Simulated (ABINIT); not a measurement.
# MoPt2 (Immm) in ABINIT: band structure with PBEsol

Aim: the band structure of MoPt2 with PBEsol.

Program: ABINIT 10.8.3 (patched build). These are calculated values, not measurements. Logs are shortened: lines on timing, memory, paths and dates and some standing lists are left out, and cuts for length are marked. The log counts tension as positive stress, the text compression.

## 1. The structure

Symmetry: Immm, No. 71, orthorhombic system. Conventional cell: a = 2.748 Å, b = 3.915 Å, c = 8.238 Å, α = 90.00°, β = 90.00°, γ = 90.00°. Pt (site symmetry mm2) has 3 Pt at 2.42 to 2.75 Å and 4 Mo at 2.68 Å as nearest neighbours. Mo (site symmetry mmm) has 10 Pt at 2.68 to 2.91 Å and 2 Mo at 2.75 Å as nearest neighbours.

## 2. Band structure, PBEsol

run.abi

```
# Datasets: ground state, then fixed potential
ndtset 2

# Pseudopotentials
pp_dirpath "./"
pseudos "Pt.GGA_PBE-JTH.xml, Mo.GGA_PBE-JTH.xml"

# Structure
acell 9.0007009105 9.0007009105 9.0007009105
rprim
    -0.2884757222     0.4109834252     0.8647973069
     0.2884757222    -0.4109834252     0.8647973069
     0.2884757222     0.4109834252    -0.8647973069
ntypat 2
znucl 78 42
natom 3
typat 1 1 2
xred
     0.3530000000     0.3530000000     0.0000000000
     0.6470000000     0.6470000000     0.0000000000
     0.0000000000     0.0000000000     0.0000000000
chkprim 0
chksymtnons 0
tolsym 1.0e-6

# Plane-wave basis
ecut 16.0
pawecutdg 32.0
pawxcdev 0
pawovlp 30

# Exchange and correlation
ixc -116133

# Bands and occupations
occopt 3
tsmear 0.05 eV

# SCF cycle
nstep 100

# Output
iomode 3
prtwf 0
prteig 0
prtebands 0
enunit 1
prtden1 1
prtvha1 1
prtvclmb1 1
prtpot1 1

# Dataset 1
kptopt1 1
ngkpt1 12 12 12
nshiftk1 1
shiftk1 0.0 0.0 0.0
nband1 21
tolvrs1 1.0e-9

# Dataset 2: bands along G-X-L-T-W-R-X1-Z-G-Y-S-W
iscf2 -2
getden2 1
nband2 27
nbdbuf2 4
tolwfr2 1.0e-11
kptopt2 -11
ndivsm2 6
prteig2 1
prtvol2 -3
kptbounds2
     0.0000000000     0.0000000000     0.0000000000
    -0.2778182554     0.2778182554     0.2778182554
    -0.4713557733     0.4713557733     0.0842807376
    -0.5000000000     0.5000000000     0.0000000000
    -0.7500000000     0.2500000000     0.2500000000
    -0.5000000000     0.0000000000     0.5000000000
    -0.7221817446    -0.2778182554     0.7221817446
    -0.5000000000    -0.5000000000     0.5000000000
     0.0000000000     0.0000000000     0.0000000000
    -0.3064624821     0.3064624821    -0.3064624821
    -0.5000000000     0.0000000000     0.0000000000
    -0.7500000000     0.2500000000     0.2500000000
```

Potentials or basis: JTH PAW PBE v2.0.

Started as:

```console
mpirun --bind-to none -np 4 abinit run.abi > log 2>&1
```

run.abo:

```text
.Version 10.8.3 of ABINIT
 DATASET    1 : space group Im m m (# 71); Bravais oI (body-center ortho.)
================================================================================
 Values of the parameters that define the memory need for DATASET  1.
     intxc =       0    ionmov =       0      iscf =      17    lmnmax =      18
     lnmax =       6     mgfft =      36  mpssoang =       3    mqgrid =    3001
     natom =       3  nloc_mem =       2    nspden =       1   nspinor =       1
    nsppol =       1      nsym =       8    n1xccc =       1    ntypat =       2
    occopt =       3   xclevel =       2
       mpw =         934          nfft =       46656          nkpt =         280
Pmy_natom=         1
 PAW method is used; the additional fine FFT grid is defined by:
   mgfftf=        48    nfftf =    110592
================================================================================
================================================================================

 DATASET    2 : space group Im m m (# 71); Bravais oI (body-center ortho.)
================================================================================
 Values of the parameters that define the memory need for DATASET  2.
     intxc =       0    ionmov =       0      iscf =      -2    lmnmax =      18
     lnmax =       6     mgfft =      36  mpssoang =       3    mqgrid =    3001
     natom =       3  nloc_mem =       2    nspden =       1   nspinor =       1
    nsppol =       1      nsym =       8    n1xccc =       1    ntypat =       2
    occopt =       3   xclevel =       2
       mpw =         933          nfft =       46656          nkpt =         219
Pmy_natom=         1
 PAW method is used; the additional fine FFT grid is defined by:
   mgfftf=        48    nfftf =    110592
================================================================================
================================================================================

--------------------------------------------------------------------------------
------------- Echo of variables that govern the present computation ------------
--------------------------------------------------------------------------------
 -outvars: echo values of preprocessed input variables --------
            acell      9.0007009105E+00  9.0007009105E+00  9.0007009105E+00 Bohr
              amu      1.95080000E+02  9.59400000E+01
          chkprim           0
      chksymtnons           0
             ecut      1.60000000E+01 Hartree
           enunit           1
           getden1          0
           getden2          1
             iscf1         17
             iscf2         -2
              ixc     -116133
[... 2538 lines left out ...]
    2        2.51622          8.83549753
    3        2.20740         11.26249558

================================================================================

 ----iterations are completed or convergence reached----

 Mean square residual over all n,k,spin=   67.708E-13; max=  99.995E-13
 reduced coordinates (array xred) for    3 atoms
       0.353000000000      0.353000000000     -0.000000000000
       0.647000000000      0.647000000000     -0.000000000000
       0.000000000000      0.000000000000      0.000000000000

 cartesian coordinates (angstrom) at end:
    1     -0.00000000000000    -0.00000000000000     2.90801399813149
    2     -0.00000000000000    -0.00000000000000     5.32998599657528
    3      0.00000000000000     0.00000000000000     0.00000000000000
 length scales=  9.000700910500  9.000700910500  9.000700910500 bohr
              =  4.762965800759  4.762965800759  4.762965800759 angstroms
 Eigenvalues (   eV  ) for nkpt= 219  k points:
 kpt#   1, nband= 27, wtk=  1.00000, kpt=  0.0000  0.0000  0.0000 (reduced coord)
 -49.91895  -24.08721  -24.03824  -23.51032    1.45308    5.24403    5.41069    6.18949
   6.62404    7.01200    7.48642    7.64607    8.27171    8.51326    9.41321    9.72978
   9.89585   10.64223   12.47855   13.81684   16.57731   17.64913   19.97687   21.23498
  22.02896   24.33160   26.32429
 kpt#   2, nband= 27, wtk=  1.00000, kpt= -0.0082  0.0082  0.0082 (reduced coord)
 -49.91868  -24.08695  -24.03796  -23.51285    1.46065    5.25008    5.41938    6.18784
   6.62216    7.00580    7.48428    7.64197    8.23732    8.54944    9.34467    9.72600
   9.97102   10.65057   12.47093   13.81448   16.58686   17.65535   19.98825   21.23697
  22.02621   24.32310   26.33447
 kpt#   3, nband= 27, wtk=  1.00000, kpt= -0.0163  0.0163  0.0163 (reduced coord)
 -49.91785  -24.08619  -24.03709  -23.52038    1.48333    5.26809    5.44537    6.18294
   6.61657    6.98733    7.47746    7.62973    8.16505    8.62761    9.20300    9.71484
  10.13290   10.67537   12.44853   13.80749   16.61517   17.67394   20.02250   21.24242
  22.01852   24.29799   26.36484
 kpt#   4, nband= 27, wtk=  1.00000, kpt= -0.0245  0.0245  0.0245 (reduced coord)
 -49.91649  -24.08493  -24.03565  -23.53283    1.52097    5.29709    5.48824    6.17498
[... 1064 lines left out ...]
 -49.81447  -24.39991  -24.00237  -23.93640    4.39308    4.96064    5.09523    6.12082
   6.89458    7.07094    7.84586    8.07085    8.78771    8.79058    9.67806    9.85608
  11.49032   12.42348   14.36654   14.42433   15.13851   17.48752   17.87752   20.68964
  20.72281   23.15931   24.33381
 kpt# 218, nband= 27, wtk=  1.00000, kpt= -0.7419  0.2419  0.2419 (reduced coord)
 -49.81367  -24.40645  -24.00145  -23.93568    4.38740    4.94878    5.08265    6.13349
   6.88115    7.07407    7.84918    8.05264    8.79803    8.82046    9.71566    9.85839
  11.55171   12.42233   14.38225   14.51166   15.15169   17.38836   17.85036   20.69058
  20.75500   23.05448   24.25829
 kpt# 219, nband= 27, wtk=  1.00000, kpt= -0.7500  0.2500  0.2500 (reduced coord)
 -49.81340  -24.40864  -24.00115  -23.93544    4.38545    4.94479    5.07844    6.13770
   6.87667    7.07517    7.85032    8.04649    8.80142    8.83040    9.72835    9.85912
  11.57276   12.42205   14.38784   14.54201   15.15552   17.35391   17.84058   20.68054
  20.77787   23.01850   24.23226

== END DATASET(S) ==============================================================
================================================================================

 -outvars: echo values of variables after computation  --------
            acell      9.0007009105E+00  9.0007009105E+00  9.0007009105E+00 Bohr
           etotal1    -1.2300012653E+02
            fcart1     3.2216537832E-17  1.3936130203E-17 -1.0149999267E-01
                      -3.2216537832E-17 -9.3102009334E-18  1.0149999267E-01
                      -0.0000000000E+00 -4.6259292693E-18 -4.6259292693E-18
            rprim     -2.8847572220E-01  4.1098342520E-01  8.6479730690E-01
                       2.8847572220E-01 -4.1098342520E-01  8.6479730690E-01
                       2.8847572220E-01  4.1098342520E-01 -8.6479730690E-01
           strten1    -1.3334248595E-04 -2.0267581611E-04 -1.0096927082E-03
                       0.0000000000E+00  0.0000000000E+00  0.0000000000E+00
           xangst     -1.2456905408E-17 -5.3371138630E-17  2.9080139981E+00
                      -1.1669281209E-17 -9.8501720362E-17  5.3299859966E+00
                       0.0000000000E+00  0.0000000000E+00  0.0000000000E+00
             xred      3.5300000000E-01  3.5300000000E-01 -6.8846599180E-18
                       6.4700000000E-01  6.4700000000E-01 -1.0674427878E-17
                       0.0000000000E+00  0.0000000000E+00  0.0000000000E+00
 Calculation completed.
```

It took 2.7 min on 4 MPI ranks of Arm Neoverse V2, shared host; peak memory 0.6 GiB.

What came out:

```yaml
Free_energy: -3347.0040 eV
Pressure: 13.2 GPa
Largest_force: 5.219 eV/Å
Band_gap_on_the_k_mesh: none (metal or under the smearing width)
```

Forces in eV/Å, atoms in the order of the input:
```
Pt   0.000  0.000 -5.219
Pt   0.000  0.000  5.219
Mo   0.000  0.000  0.000
```

Stress tensor (GPa, compression positive):
```
 3.92  0.00  0.00
 0.00  5.96  0.00
 0.00  0.00 29.71
```

Levels at the corners of the path, in eV from the Fermi level:
| point | band 15 | band 16 | band 17 | band 18 | band 19 | band 20 |
| --- | --- | --- | --- | --- | --- | --- |
| Γ | -2.03 | -1.72 | -1.55 | -0.80 | 1.03 | 2.37 |
| X | -0.95 | 0.27 | 0.45 | 0.72 | 1.67 | 2.03 |
| L | -1.42 | -0.34 | -0.20 | 0.60 | 1.30 | 3.27 |
| T | -0.56 | -0.25 | -0.23 | 0.37 | 0.62 | 3.03 |
| W | -1.72 | -1.59 | 0.13 | 0.98 | 2.94 | 3.10 |
| R | 0.24 | 0.53 | 0.64 | 1.78 | 1.94 | 2.49 |
| X1 | -0.95 | 0.27 | 0.45 | 0.72 | 1.67 | 2.03 |
| Z | -1.76 | -1.23 | -0.72 | 1.17 | 1.19 | 1.70 |
| Γ | -2.03 | -1.72 | -1.55 | -0.80 | 1.03 | 2.37 |
| Y | -2.08 | -1.77 | -1.28 | -0.82 | 0.88 | 1.39 |
| S | -2.47 | -1.81 | -0.93 | 0.20 | 1.19 | 1.73 |
| W | -1.72 | -1.59 | 0.13 | 0.98 | 2.94 | 3.10 |

Caveat: the PAW data sets were made with another functional, which shifts forces and pressure a little; spin-orbit coupling is left out, which moves the levels of the heavy elements; the atomic spheres overlap.
